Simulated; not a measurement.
Input and command of a calculation (plane waves; scalar-relativistic PAW potentials unless the input names others):

```yaml
crystal:
  lattice:
    - [3.4855, -3.4855, 0.0]
    - [3.4855, 0.0, -3.4855]
    - [6.971, 6.971, 6.971]
  atoms:
    - { symbol: Sr, position: [0.6666666667, 0.6666666667, 0.3333333333] }
    - { symbol: Sr, position: [0.0, 0.0, 0.0] }
    - { symbol: Sr, position: [0.3333333333, 0.3333333333, 0.6666666667] }
    - { symbol: Cl, position: [0.6666666667, 0.6666666667, 0.5833333333] }
    - { symbol: Cl, position: [1.0, 0.0, 0.25] }
    - { symbol: Cl, position: [0.3333333333, 0.3333333333, 0.9166666667] }
    - { symbol: Cl, position: [0.6666666667, 0.6666666667, 0.0833333333] }
    - { symbol: Cl, position: [1.0, 1.0, 0.75] }
    - { symbol: Cl, position: [0.3333333333, 0.3333333333, 0.4166666667] }
basis:
  ecutwfc: 420
kpoints:
  mp_grid: { grid: [5, 5, 2] }
hamiltonian:
  xc: pbe
scf:
  occupations: { method: gaussian, width: 0.05 }
  max_iter: 1
output:
  forces: true
  eigenvalues: true
  stress: true
```

```bash
dft run input.yaml --threads 2 --pin off --max-ram 2560MiB --backend cpu --events-out ev --progress --plain --runs-dir out
```

Abridged log:
```
Pseudopotentials: kind: paw
Pseudopotential: Sr, paw, valence charge 10, recommended cutoff 420 eV (normal)
Pseudopotential: Cl, paw, valence charge 7, recommended cutoff 420 eV (normal)
Functional definition: PBE
Crystal: 9 atoms, lattice volume = 254.066 Å³
Basis set: ecut = 420 eV, 4907 PW (Γ), exchange–correlation on 72×72×162 points (8 copies of the dense FFT grid, shifted against one another)
Bands: 45, of which v1, the nominal top of the filled ones, is band 36 counted from 1 (35 counted from 0)
Symmetry: 36 space group operations
Space group: Fm-3m (ITA 225), of the structure as read, at distance tolerance 6.3e-5 Å
k-points: 10 of 50
Initial density: superposition of atomic densities (neutral atoms: chi_scale 0, normalization atom), corrected by the library's trained network
Initial wavefunctions: pseudopotential atomic-orbital guess
Functional: x = pbe(κ = 0.804, μ = 0.21951497), c = pbe(β = 0.06672455)
SCF iter   1: F=—  HF=-17132.170445 eV  |F-HF|=—  |Δ(HF+E_count)|=         —  Δρ=3.11e-4  dr2=1.15e-4  ethr=1.77e-3  ⟨swp⟩=9.3  Hψ=6130  notcnv=0
```

Task: What is wrong with this input?

Result: The fault is too few SCF iterations (scf.max_iter: not typed → 1, the first being the value of the sound run). Setting it back cures it. The log, from which this was withheld above, says: «Error: did not converge after 1 iterations: dr2 = 1.15e-4 (threshold 1.00e-7), under the density mixer `msr1`, which `scf.mixing.algorithm: auto` chose by the deck's other keys (type `scf.mixing.algorithm: msr1` to keep it); raise `scf.max_iter`, which need not help a stalled SCF, or adjust the mixing (`scf.mixing`) or, under a smearing, its width (`scf.occupations.width` …» The run stopped without converging. A reference run from the same start on usual settings converged with pressure 1.08 GPa, largest force 0.000 eV/Å, gap on the mesh 5.42 eV.

Of two timed runs behind this (inputs of 9 atoms; 1 unconverged or failed), the shorter lasted 4.5 s of wall time and the longer 11 s, on 2 threads (processor not recorded). The program was a development build.
